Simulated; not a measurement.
## LaS under changes of volume

One of the cells (25.077 Å³/atom); the others are scaled copies at fixed shape and fractional positions:

```
La S
1.0
     0.00000    2.92700    2.92700
     2.92700    0.00000    2.92700
     2.92700    2.92700    0.00000
La S
1 1
Direct
  0.00000 0.00000 0.00000
  0.50000 0.50000 0.50000
```

| Property | Result |
| --- | --- |
| Program | unnamed code |
| Functional | RPBE |
| Dispersion | D3(BJ)+ATM |
| Potentials or basis | all-electron LAPW, point nuclei |
| Cutoff | 169 eV (chosen from the basis error) |
| Basis error allowed | 0.001 eV/atom |
| k mesh | 6 × 6 × 6 |
| Occupations | fermi-dirac, width 0.15 eV |
| Spin | spin-orbit coupling, no magnetisation |

```csv
volume (Å³/atom),energy over the lowest point (meV/atom),pressure (GPa)
23.572,0.00,-15.5
24.074,?,?
24.575,107.24,-18.2
25.077,166.54,-19.2
25.578,228.90,-20.1
26.080,293.89,-20.9
26.581,361.08,-21.5
```

Q: What does the run at 24.074 Å³/atom give?

A: Energy over the lowest point 51.53 meV/atom; pressure -17.0 GPa.

Worked out: A Birch-Murnaghan fit of order 3 (a polynomial in V^(-2/3)) to the other rows has no minimum within the range. It gives 51.59 meV/atom at 24.074 Å³/atom, against the run's 51.53, and -dE/dV = -17.2 GPa, against -17.0.

Energies are extrapolated to zero smearing.

Caveats: the k mesh is thin for a metal, which can move the energy by tens of meV per atom; pairwise dispersion overbinds metals, which lowers pressure and volume.

Time and hardware: 7 timed runs behind this (inputs of 2 atoms) took 13 to 14 s of wall time each (median 13 s), on 2 threads of Arm Neoverse V2. Launch command: `dft run input.yaml --threads 2 --pin off --max-ram 6144MiB --backend cpu --events-out ev --progress --plain --runs-dir out`. The hosts were shared with other jobs. The program was a development build.
